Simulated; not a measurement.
# Sm in place of Tm: TmP and SmP

Theory: DFT PBE, scalar-relativistic, plane waves, PAW, and for the lanthanide a 4f-in-core norm-conserving potential. All cells share a 690 eV cutoff and Γ-centred k meshes spaced about 0.3 Å⁻¹ or finer (0.25 for metals, 2π included). No spin polarisation.

Formation energies are uncorrected and refer to the elements' standard structures at the same level. The references include black phosphorus.

TmP in the rock salt type (Fm-3m (No. 225); Materials Project) has a = 5.575 Å, 21.66 Å³/atom, shortest distance 2.79 Å (Tm–P), formation energy -1.62 eV/atom, no gap on its mesh:

```cif
data_structure
_symmetry_space_group_name_H-M 'Fm-3m'
_symmetry_Int_Tables_number 225
_cell_length_a 5.5752
_cell_length_b 5.5752
_cell_length_c 5.5752
_cell_angle_alpha 90.000
_cell_angle_beta 90.000
_cell_angle_gamma 90.000
_cell_volume 173.29
loop_
_atom_site_label
_atom_site_type_symbol
_atom_site_symmetry_multiplicity
_atom_site_Wyckoff_symbol
_atom_site_fract_x
_atom_site_fract_y
_atom_site_fract_z
_atom_site_occupancy
Tm1 Tm 4 b 0.50000 0.00000 0.00000 1
P1 P 4 a 0.00000 0.00000 0.00000 1
```

Q: The element Sm takes the place of Tm, and the cell is relaxed in the same type. What changes?

A: SmP (COD) has a = 5.797 Å, 24.35 Å³/atom, shortest distance 2.90 Å (Sm–P), formation energy -1.60 eV/atom, no gap on its mesh. The volume per atom changes by +12.4 % and the formation energy by +0.02 eV/atom (from unrounded values). The covalent radius goes from 1.90 Å (Tm) to 1.98 Å (Sm), a change of +0.08 Å, and the nearest contact of that site goes from 2.79 Å (Tm–P) to 2.90 Å (Sm–P); the electronegativity goes from 1.25 to 1.17.

```cif
data_structure
_symmetry_space_group_name_H-M 'P 1'
_symmetry_Int_Tables_number 1
_cell_length_a 4.0988
_cell_length_b 4.0988
_cell_length_c 4.0988
_cell_angle_alpha 60.000
_cell_angle_beta 60.000
_cell_angle_gamma 60.000
_cell_volume 48.69
loop_
_atom_site_label
_atom_site_type_symbol
_atom_site_fract_x
_atom_site_fract_y
_atom_site_fract_z
_atom_site_occupancy
Sm1 Sm 0.50000 0.50000 0.50000 1
P1 P 0.00000 0.00000 0.00000 1
```

The reference form of P is held partly by dispersion forces, which this level lacks. A negative formation energy doesn't yet make a cell stable against other compositions. Some types were kept out of the candidates beforehand, so the set may lack a known form.

The lanthanide is trivalent by construction, without f bands, f moments or other valences. The reference runs of the other elements, and any phases without the lanthanide, used 420 eV, which shifts energies against them by under 10 meV/atom. The lanthanide's reference is the lowest of its hcp, dhcp and fcc cells.
